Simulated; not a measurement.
Two runs on LuP

Structure from Materials Project entry mp-10192 (possibly hypothetical), not relaxed further. The listed cell was then made from it by scaling, straining or moving an atom.

First run: DFT, LDA, all-electron LAPW, scalar-relativistic.

Command: `dft run input.yaml --threads 1 --pin off --max-ram 2048MiB --backend cpu --events-out ev --progress --plain --runs-dir out` The run took 11 s on 1 thread of Arm Neoverse V2, with other jobs on the host.

```yaml
crystal:
  lattice:
    - [0.0, 2.7433209686, 2.7433209686]
    - [2.7433209686, 0.0, 2.7433209686]
    - [2.7433209686, 2.7433209686, 0.0]
  atoms:
    - { symbol: Lu, position: [0.0, 0.0, 0.0] }
    - { symbol: P, position: [0.5, 0.5, 0.5] }
kpoints:
  mp_grid: { grid: [11, 11, 11] }
scf:
  occupations: { method: fermi_dirac, width: 0.03 }
hamiltonian:
  xc: lda
  pseudopotentials: { kind: all_electron, lapw: { basis_error: 0.0005 } }
output:
  forces: true
  stress: true
  eigenvalues: true
```

Result: converged; pressure -4.85 GPa; no gap on the k mesh; 7 SCF iterations.

No spin–orbit coupling, which matters for the heavy atoms here.

The input is then changed:

```diff
@@ -5,10 +5,10 @@
     - [2.7433209686, 2.7433209686, 0.0]
   atoms:
-    - { symbol: Lu, position: [0.0, 0.0, 0.0] }
-    - { symbol: P, position: [0.5, 0.5, 0.5] }
+    - { symbol: Lu, position: [0.0, 0.0, 0.0], spin: 0.2 }
+    - { symbol: P, position: [0.5, 0.5, 0.5], spin: 0.2 }
 kpoints:
   mp_grid: { grid: [11, 11, 11] }
 scf:
-  occupations: { method: fermi_dirac, width: 0.03 }
+  occupations: { method: methfessel_paxton, width: 0.001 }
 hamiltonian:
   xc: lda
@@ -18,3 +18,5 @@
   stress: true
   eigenvalues: true
+magnetization:
+  spin_polarized: true
```

Task: What does the second run give?

Result: It converged; pressure -4.92 GPa; moment 0.00 μB; 11 SCF iterations.
